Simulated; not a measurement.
**LaRhSi3 (LaSi3Rh-type): other levels of theory at one geometry**

The task here is to estimate one member of a computed series from the others.

Computed with an electronic-structure code (DFT at several levels, plane waves, PAW, unless a step's input says otherwise).

1 further run of the same task is left out (it didn't finish). Runs told in other sessions of the task aren't counted.

## The system as given

Symmetry: I4mm, No. 107, tetragonal system. Conventional cell: a = 4.286 Å, b = 4.286 Å, c = 9.876 Å, α = 90.00°, β = 90.00°, γ = 90.00°. La (site symmetry 4mm) is surrounded by 12 Si at 3.15 to 3.36 Å and 5 Rh at 3.39 to 3.41 Å. Rh (site symmetry 4mm) is surrounded by 5 Si at 2.39 to 2.40 Å. Si (site symmetry 4mm) is surrounded by 1 Rh at 2.40 Å and 4 Si at 2.60 Å and 4 La at 3.15 Å. Si (site symmetry 2mm) is surrounded by 2 Rh at 2.39 Å and 2 Si at 2.60 Å and 4 La at 3.18 to 3.36 Å.

As a file:

```
CELL_PARAMETERS angstrom
-2.14298 2.14298 4.93825
2.14298 -2.14298 4.93825
2.14298 2.14298 -4.93825
ATOMIC_POSITIONS crystal
La 0.99998 0.99998 0.00000
Rh 0.65425 0.65425 0.00000
Si 0.41119 0.41119 0.00000
Si 0.26229 0.76229 0.50000
Si 0.76229 0.26229 0.50000
```

This cell comes from an earlier session at PBE: 18.143 Å³/atom at 0.01 GPa, on a 10×10×10 mesh, metallic.

Levels to run: PBE+SOC; r²SCAN; PBEsol; LDA; HSE06. Hardware: 4 threads of Arm Neoverse V2, shared host.

The first run:

Contents of input.yaml:

```yaml
crystal:
  lattice:
    - [-2.1429765066, 2.1429765066, 4.938246811]
    - [2.1429765066, -2.1429765066, 4.938246811]
    - [2.1429765066, 2.1429765066, -4.938246811]
  atoms:
    - { symbol: La, position: [0.9999815815, 0.9999815815, 0.0] }
    - { symbol: Rh, position: [0.6542484496, 0.6542484496, 0.0] }
    - { symbol: Si, position: [0.4111947692, 0.4111947692, 0.0] }
    - { symbol: Si, position: [0.2622870949, 0.7622870949, 0.5] }
    - { symbol: Si, position: [0.7622870949, 0.2622870949, 0.5] }
basis:
  ecutwfc: 420
  ecutrho_ratio: 4
kpoints:
  mp_grid: { grid: [10, 10, 10] }
hamiltonian:
  xc: pbe
scf:
  occupations: { method: gaussian, width: 0.05 }
output:
  forces: true
  stress: true
  eigenvalues: true
  populations: true
  hubbard: { sites: [{ species: La, l: f }] }
  dos: { projected: true, de: 0.02 }
  write_density: true
  write_potential: true
  elf: true
  volumetric_format: npy
magnetization:
  noncollinear: true
  spin_orbit: true
```

Command:

```console
> dft run input.yaml --threads 4 --pin off --max-ram 7168MiB --backend cpu --events-out ev --progress --plain --runs-dir out
```

Among the steps run: PBE+SOC; r²SCAN; PBEsol; LDA; HSE06.

One table of the session follows, with a row left open; its other results are not shown here.

| level | pressure (GPa) |
| --- | --- |
| PBE | 0.0 |
| LDA | -6.1 |
| PBEsol | ? |
| PBE+SOC | 0.0 |
| r²SCAN | -1.0 |
| HSE06 | -2.7 |

**Question.** Estimate the row for PBEsol.

**Answer.** pressure (GPa): -3.8. In the column «pressure (GPa)» it lies between LDA (-6.1) and HSE06 (-2.7).

The pressure runs from -6.1 GPa (LDA) to 0.0 GPa (PBE); a negative pressure means that level wants a smaller cell, a positive one a larger cell. Total energies of different levels have different zeros and can't be compared.

To keep in mind: Warnings in the runs' records: stress exchange threshold loose, filled band counts differ across k points, stress scf threshold loose.

Wall-clock times with 5 atoms in the input: PBEsol single point, 8.8 s; LDA single point, 8.8 s; r2SCAN single point, 19 s; PBE single point, 50 s; PBE single point with spin-orbit coupling, 76 s; HSE06 single point, 4.4 min. They ran on 4 threads of Arm Neoverse V2. The times give a sense of scale, and aren't a controlled comparison. The machines were shared, and the program was a development build.
